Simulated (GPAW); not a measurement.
# Nb (Im-3m) in GPAW: notebook, part 2 of 2

GPAW 26.7.0. Earlier steps stand in the parts before.

**4. Relaxation of cell and atoms, PBEsol, target pressure 5 GPa, at which the enthalpy is minimised**

File run.py:

```python
from ase import Atoms
from ase.filters import FrechetCellFilter
from ase.io import write
from ase.optimize import BFGS
from ase.units import GPa
from gpaw import GPAW, PW, setup_paths

setup_paths.insert(0, '.')

atoms = Atoms(['Nb'],
              cell=[[-1.66395, 1.66395, 1.66395],
                    [1.66395, -1.66395, 1.66395],
                    [1.66395, 1.66395, -1.66395]],
              scaled_positions=[[0.0, 0.0, 0.0]],
              pbc=True)

calc = GPAW(mode=PW(600),
            xc='PBEsol',
            kpts={'size': (11, 11, 11), 'gamma': True},
            occupations={'name': 'fermi-dirac', 'width': 0.05},
            nbands=15,
            convergence={'density': 1e-05, 'forces': 0.0001},
            maxiter=150,
            txt='gpaw.txt')
atoms.calc = calc
opt = BFGS(FrechetCellFilter(atoms, scalar_pressure=5 * GPa), trajectory='relax.traj', logfile='-')
done = opt.run(fmax=0.02, steps=60)
calc.write('gs.gpw')
write('result.traj', atoms)
print('Converged:', done)
print('Cell:', atoms.cell.cellpar().round(4))
print('Volume:', round(atoms.get_volume(), 4))
print(atoms.get_scaled_positions().round(5))
```

Potentials or basis: PAW data sets generated in the run's folder for this functional, pw.

Launch:

```
gpaw-setup -f PBEsol Nb
OMP_NUM_THREADS=1 python run.py
```

gpaw.txt:

```text
__  _  _
 | _ |_)|_||  |
 |__||  | ||/\| - 26.7.0

Input parameters:
  mode=PW(ecut=600.0),
  convergence={'density': 1e-05, 'forces': 0.0001},
  kpts=MonkhorstPack(size=(11, 11, 11), gamma=True),
  maxiter=150,
  nbands=15,
  occupations=Occupations(name='fermi-dirac', width=0.05),
  xc=XC(name='PBEsol')

Diagonalizing LCAO Hamiltonian
Converting LCAO to pw mode

       Nb

Atoms  # Å, Bohr magnetons
|   | symbol |        x |        y |        z |    initial magnetic moments |
|---|--------|----------|----------|----------|-----------------------------|
| 0 |     Nb | 0.000000 | 0.000000 | 0.000000 | ( 0.0000,  0.0000,  0.0000) |

Unit cell  # Å
| periodic |         x |         y |         z |  lengths |     angles |
|----------|-----------|-----------|-----------|----------|------------|
|      yes | -1.663950 |  1.663950 |  1.663950 | 2.882046 | 109.471221 |
|      yes |  1.663950 | -1.663950 |  1.663950 | 2.882046 | 109.471221 |
[... 484 lines left out ...]
|      yes | -1.621281 |  1.621281 |  1.621281 | 2.808141 | 109.471221 |
|      yes |  1.621281 | -1.621281 |  1.621281 | 2.808141 | 109.471221 |
|      yes |  1.621281 |  1.621281 | -1.621281 | 2.808141 | 109.471221 |
[... 163 lines left out ...]
SCF iterations
|iter     | |      energy | eigst |  dens |force |
|---------|-|-------------|-------|-------|------|
|iter:   1| |  -11.070165 | -1.91 |       |      |
|iter:   2| |  -11.069464 | -4.74 | -2.23 |      |
|iter:   3| |  -11.066642c| -3.96 | -2.27 |      |
|iter:   4| |  -11.066759c| -5.73 | -3.16 |      |
|iter:   5| |  -11.066813c| -6.73 | -3.40 |      |
|iter:   6| |  -11.066813c| -8.16c| -4.72 |      |
|iter:   7| |  -11.066813c| -8.63c| -5.15c|      |
|iter:   8| |  -11.066813c| -9.73c| -6.70c|-24.75c|

Converged in 8 steps
Energy contributions relative to reference atoms: (reference = -103848.611998)

Energy contributions:
  Kinetic:           1.196080
  Coulomb:          -4.865222
  Zero:             -0.062642
  External:          0.000000
  Xc:               -7.327141
  Entropy:          -0.015773
  Spinorbit:         0.000000
  ----------------------------
  Free energy:     -11.074699
  Extrapolated:    -11.066813
[... 23 lines left out ...]
No gap
No difference between direct/indirect transitions

Stress tensor  # eV/Ang^3
|         x |         y |         z |
|-----------|-----------|-----------|
| -0.031662 | -0.000000 |  0.000000 |
| -0.000000 | -0.031662 |  0.000000 |
|  0.000000 |  0.000000 | -0.031662 |

Forces  # eV/Ang
|       x |        y |        z |
|---------|----------|----------|
| 0.00000 | -0.00000 | -0.00000 |  # Nb   0

# Writing to gs.gpw (mode='')
```

stdout:

```text
Step          Energy          fmax
BFGS:    0      -10.482528        1.546777
BFGS:    1      -10.541494        0.231088
BFGS:    2      -10.542721        0.007749
Converged: True
Cell: [  2.8081   2.8081   2.8081 109.4712 109.4712 109.4712]
Volume: 17.0465
[[0. 0. 0.]]
```

What came out:

| Item | Value |
| --- | --- |
| Free energy | -11.0747 eV |
| Relaxed volume | 17.05 Å³/atom |
| Relaxed cell | a = 2.808 Å, b = 2.808 Å, c = 2.808 Å, α = 109.47°, β = 109.47°, γ = 109.47° |
| Space group after relaxing (to 0.05 Å) | Im-3m (No. 229) |
| Energy change on relaxing (the enthalpy is what falls) | -16.4 meV/atom |
| Ionic steps | 3 |
| Pressure after relaxing | 5.1 GPa |
| Band gap on the k mesh | none (metal or under the smearing width) |

The path:
| step | energy change (eV) | largest force (eV/Å) | pressure (GPa) | volume (Å³) |
| --- | --- | --- | --- | --- |
| 1 | 0.0000 | 0.0000 | -8.45 | 18.43 |
| 2 | -0.0215 | 0.0000 | 2.85 | 17.25 |
| 3 | -0.0164 | 0.0000 | 5.07 | 17.05 |

Final structure:
```xyz
1
Lattice="-1.6213 1.6213 1.6213 1.6213 -1.6213 1.6213 1.6213 1.6213 -1.6213" Properties=species:S:1:pos:R:3 pbc="T T T"
Nb    0.0000    0.0000    0.0000
```

Levels at points of the mesh, in eV from the Fermi level:
| k point | band 2 | band 3 | band 4 | band 5 | band 6 | band 7 | band 8 | band 9 | band 10 | band 11 |
| --- | --- | --- | --- | --- | --- | --- | --- | --- | --- | --- |
| (0.00, 0.00, 0.00) | -29.41 | -29.41 | -29.41 | -5.97 | 0.39 | 0.39 | 0.39 | 3.46 | 3.46 | 14.64 |

Caveat: the real-space grid changes only in steps as the cell moves.

**5. Relaxation of cell and atoms, PBEsol, target pressure 10 GPa, at which the enthalpy is minimised**

Edit run.py of step 4 so:

```diff
@@ -25,3 +25,3 @@
 atoms.calc = calc
-opt = BFGS(FrechetCellFilter(atoms, scalar_pressure=5 * GPa), trajectory='relax.traj', logfile='-')
+opt = BFGS(FrechetCellFilter(atoms, scalar_pressure=10 * GPa), trajectory='relax.traj', logfile='-')
 done = opt.run(fmax=0.02, steps=60)
```

Launch:

```
gpaw-setup -f PBEsol Nb
OMP_NUM_THREADS=1 python run.py
```

Results (log left out):

| Quantity | Value |
| --- | --- |
| Free energy | -11.0547 eV |
| Relaxed volume | 16.63 Å³/atom |
| Relaxed cell | a = 2.785 Å, b = 2.785 Å, c = 2.785 Å, α = 109.47°, β = 109.47°, γ = 109.47° |
| Space group after relaxing (to 0.05 Å) | Im-3m (No. 229) |
| Energy change on relaxing (the enthalpy is what falls) | +3.5 meV/atom |
| Ionic steps | 3 |
| Pressure after relaxing | 10.1 GPa |
| Band gap on the k mesh | none (metal or under the smearing width) |

The path:
```
step  energy change (eV)  largest force (eV/Å)  pressure (GPa)  volume (Å³)
   1              0.0000                0.0000           -8.45        18.43
   2             -0.0077                0.0000            7.64        16.83
   3              0.0035                0.0000           10.11        16.63
```

Final structure:
```yaml
crystal:
  lattice:
    - [-1.60782, 1.60782, 1.60782]
    - [1.60782, -1.60782, 1.60782]
    - [1.60782, 1.60782, -1.60782]
  atoms:
    - { symbol: Nb, position: [0.00000, 0.00000, 0.00000] }
```

Levels at points of the mesh, in eV from the Fermi level:
| k point | band 4 | band 5 | band 6 | band 7 | band 8 | band 9 |
| --- | --- | --- | --- | --- | --- | --- |
| (0.00, 0.00, 0.00) | -29.33 | -6.01 | 0.37 | 0.37 | 0.37 | 3.53 |

Caveat: the real-space grid changes only in steps as the cell moves.

**6. Relaxation of cell and atoms, PBEsol, target pressure 20 GPa, at which the enthalpy is minimised**

Edit run.py of step 5 so:

```diff
@@ -25,3 +25,3 @@
 atoms.calc = calc
-opt = BFGS(FrechetCellFilter(atoms, scalar_pressure=10 * GPa), trajectory='relax.traj', logfile='-')
+opt = BFGS(FrechetCellFilter(atoms, scalar_pressure=20 * GPa), trajectory='relax.traj', logfile='-')
 done = opt.run(fmax=0.02, steps=60)
```

Potentials or basis: PAW data sets generated in the run's folder for this functional, pw.

Launch:

```
gpaw-setup -f PBEsol Nb
OMP_NUM_THREADS=1 python run.py
```

The run converged. Its results:

- Free energy: -10.9861 eV
- Relaxed volume: 15.89 Å³/atom
- Relaxed cell: a = 2.743 Å, b = 2.743 Å, c = 2.743 Å, α = 109.47°, β = 109.47°, γ = 109.47°
- Space group after relaxing (to 0.05 Å): Im-3m (No. 229)
- Energy change on relaxing (the enthalpy is what falls): +72.0 meV/atom
- Ionic steps: 3
- Pressure after relaxing: 20.1 GPa
- Band gap on the k mesh: none (metal or under the smearing width)

The path:
```csv
step,energy change (eV),largest force (eV/Å),pressure (GPa),volume (Å³)
1,0.0000,0.0000,-8.45,18.43
2,0.0573,0.0000,18.30,16.02
3,0.0720,0.0000,20.08,15.89
```

Final structure:
```xyz
1
Lattice="-1.5839 1.5839 1.5839 1.5839 -1.5839 1.5839 1.5839 1.5839 -1.5839" Properties=species:S:1:pos:R:3 pbc="T T T"
Nb    0.0000    0.0000    0.0000
```

Levels at points of the mesh, in eV from the Fermi level:
| k point | band 3 | band 4 | band 5 | band 6 | band 7 | band 8 | band 9 | band 10 |
| --- | --- | --- | --- | --- | --- | --- | --- | --- |
| (0.00, 0.00, 0.00) | -29.19 | -29.19 | -6.08 | 0.32 | 0.32 | 0.32 | 3.64 | 3.64 |

Caveat: the real-space grid changes only in steps as the cell moves.

**7. For comparison**

An earlier run on the cell as given: functional PBEsol; potentials or basis PAW data sets generated in the run's folder for this functional; cutoff 600 eV; basis pw; k mesh 11 × 11 × 11; occupations fermi-dirac, width 0.05 eV; no spin polarisation.

- Pressure: -8.5 GPa
- Band gap on the k mesh: none (metal or under the smearing width)

**8. Overview**

| task | cell | optimizer | fmax | max steps | convergence | target pressure | gap on the mesh (eV) | pressure (GPa) |
| --- | --- | --- | --- | --- | --- | --- | --- | --- |
| relaxation of cell and atoms | relaxed | BFGS | 0.02 eV/Å | 60 | density=1e-05 forces=0.0001 | - | none | 0.0 |
| relaxation of cell and atoms | relaxed to 2 GPa | BFGS | 0.02 eV/Å | 60 | density=1e-05 forces=0.0001 | 2 GPa | none | 2.1 |
| relaxation of cell and atoms | relaxed to 5 GPa | BFGS | 0.02 eV/Å | 60 | density=1e-05 forces=0.0001 | 5 GPa | none | 5.1 |
| relaxation of cell and atoms | relaxed to 10 GPa | BFGS | 0.02 eV/Å | 60 | density=1e-05 forces=0.0001 | 10 GPa | none | 10.1 |
| relaxation of cell and atoms | relaxed to 20 GPa | BFGS | 0.02 eV/Å | 60 | density=1e-05 forces=0.0001 | 20 GPa | none | 20.1 |
| single point | as given | - | - | - | - | - | none | -8.5 |

Alike in all rows: level PBEsol; potentials or basis PAW data sets generated in the run's folder for this functional, pw; no spin polarisation; k mesh 11 × 11 × 11; cutoff (eV) 600; smearing fermi-dirac 0.05 eV.

Caveats: the real-space grid changes only in steps as the cell moves (some runs).

Absolute energies hang on the potentials; compare differences alone.
